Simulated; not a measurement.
## K₃SnHF₈, one structure, two calculations

Cell: an entry of the Crystallography Open Database (COD), its atoms then relaxed with PBE in this cell.

Space group C2/c (No. 15); a = 8.7630, b = 14.0700, c = 6.8280 Å, β = 93.08°.

```csv
site,Wyckoff,site symmetry,x,y,z
K1,8f,1,0.2198,0.1006,0.7954
K5,4e,2,0.5000,0.8537,0.7500
Sn,4e,2,0.5000,0.6819,0.2500
H,4b,-1,0.5000,0.0000,0.0000
F11,4e,2,0.5000,0.5403,0.2500
F13,8f,1,0.5411,0.6848,0.5406
F17,8f,1,0.3748,0.0054,0.5368
F21,4e,2,0.5000,0.8237,0.2500
F23,8f,1,0.2207,0.1868,0.1955
```

One atom of each set is listed; the run and its k-mesh use a cell of 26 atoms with edges of 8.29, 8.29, 6.83 Å.

First run. All values are calculated (DFT, PBE, plane waves and PAW, scalar-relativistic, 420 eV cutoff, Γ-centred 3×3×4 k-points, Fermi–Dirac smearing 0.02 eV), not measured.

```json
{"site": "K1", "V_zz (10²¹ V/m²)": "-1.90", "η": "0.38"}
{"site": "K5", "V_zz (10²¹ V/m²)": "2.40", "η": "0.96"}
{"site": "Sn", "V_zz (10²¹ V/m²)": "2.71", "η": "0.29"}
{"site": "H", "V_zz (10²¹ V/m²)": "0.85", "η": "0.23"}
{"site": "F11", "V_zz (10²¹ V/m²)": "12.20", "η": "0.06"}
{"site": "F13", "V_zz (10²¹ V/m²)": "11.02", "η": "0.02"}
{"site": "F17", "V_zz (10²¹ V/m²)": "10.56", "η": "0.13"}
{"site": "F21", "V_zz (10²¹ V/m²)": "10.78", "η": "0.06"}
{"site": "F23", "V_zz (10²¹ V/m²)": "11.44", "η": "0.04"}
```

Second run. The same atoms and settings, except that the cutoff is 550 eV.

Task: What does the second run give?

Result: 

| site | V_zz | η | change of V_zz |
| --- | --- | --- | --- |
| K1 | -1.90 | 0.38 | 0.00 |
| K5 | 2.40 | 0.96 | 0.00 |
| Sn | 2.71 | 0.29 | 0.00 |
| H | 0.81 | 0.24 | -0.04 |
| F11 | 12.25 | 0.06 | +0.05 |
| F13 | 11.07 | 0.02 | +0.05 |
| F17 | 10.62 | 0.13 | +0.06 |
| F21 | 10.83 | 0.06 | +0.05 |
| F23 | 11.50 | 0.04 | +0.06 |

The largest change of V_zz is on F17, from 10.56 to 10.62. In per cent, |V_zz| changes by 0 on K, 0 on Sn, -5 on H, 0 to +1 on F (all sites that start above 0.5). Isomer shifts (Sn against SnO₂, from the density at the nucleus and a line fitted to measured compounds for each functional; the lines scatter by about 0.1 mm/s, so smaller changes between functionals mean little): Sn -0.28 → -0.28 mm/s.

Without spin–orbit coupling (the program notes it for Sn) the gradients can shift by some per cent, and by up to a factor of two, as the program warns.

Of two timed runs behind this (inputs of 26 atoms), the shorter needed 1.8 min of wall time and the longer 6.7 min, on one thread of Arm Neoverse V2. Launch command: `dft run input.yaml --threads 1 --pin off --max-ram 3072MiB --backend cpu --events-out ev --progress --plain --runs-dir out`. The hosts were shared, and the program was a development build.
